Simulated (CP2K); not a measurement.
MgS (Niningerite) under changes of volume

One of the cells (17.609 Å³/atom); the others are scaled copies at fixed shape and fractional positions:

```
CELL_PARAMETERS angstrom
3.67929 0.00000 0.00000
1.83964 3.18636 0.00000
1.83964 1.06212 3.00413
ATOMIC_POSITIONS crystal
S 0.50000 0.50000 0.50000
Mg 0.00000 0.00000 0.00000
```

```yaml
Program: CP2K 2026.2
Functional: r2SCAN
Potentials_or_basis: POTENTIAL_UZH S GTH-SCAN-q6, Mg GTH-SCAN-q10; TZVP-MOLOPT-SCAN-GTH basis
Density_cutoff: 19048 eV
k_mesh: 9 × 9 × 9
Occupations: fermi-dirac, width 0.0259 eV
Spin: no spin polarisation
```

```csv
volume (Å³/atom),energy over the lowest point (meV/atom),pressure (GPa),gap on the mesh (eV)
16.553,?,?,?
16.905,9.68,4.8,3.70
17.257,4.68,2.8,3.65
17.609,0.53,1.0,3.61
17.962,0.00,-0.5,3.56
18.666,8.42,-3.2,3.47
```

Question: What does the run at 16.553 Å³/atom give?

Answer: Energy over the lowest point 22.19 meV/atom; pressure 6.9 GPa; gap on the mesh 3.75 eV.

Worked out: A Birch-Murnaghan fit of order 3 (a polynomial in V^(-2/3)) to the other rows has its minimum at 17.90 Å³/atom with B0 = V·E''(V) = 75 GPa (rough, since the energies scatter). It gives 15.53 meV/atom at 16.553 Å³/atom, against the run's 22.19, and -dE/dV = 2.5 GPa, against 6.9. A straight line through the other rows of the gap, of slope -2.31 eV per unit of ln V, extrapolates to 3.75 eV, against the run's 3.75.

Energies are extrapolated to zero smearing.

Caveats: an odd mesh through Γ misses points on the zone boundary, where band edges often lie; the basis of atomic orbitals isn't converged, which shifts pressures, moduli and gaps; the run breaks the cell's symmetry a little (some runs).

Cost: 6 timed runs behind this (r2SCAN single point; inputs of 2 atoms) took 20 to 41 s of wall time each (median 29 s), on one thread of AMD EPYC 9R45 (Zen 5). Launch command: `OMP_NUM_THREADS=1 cp2k.psmp -i mgs_eos.inp -o mgs_eos.out`. The hosts were shared with other jobs, which can slow a run.
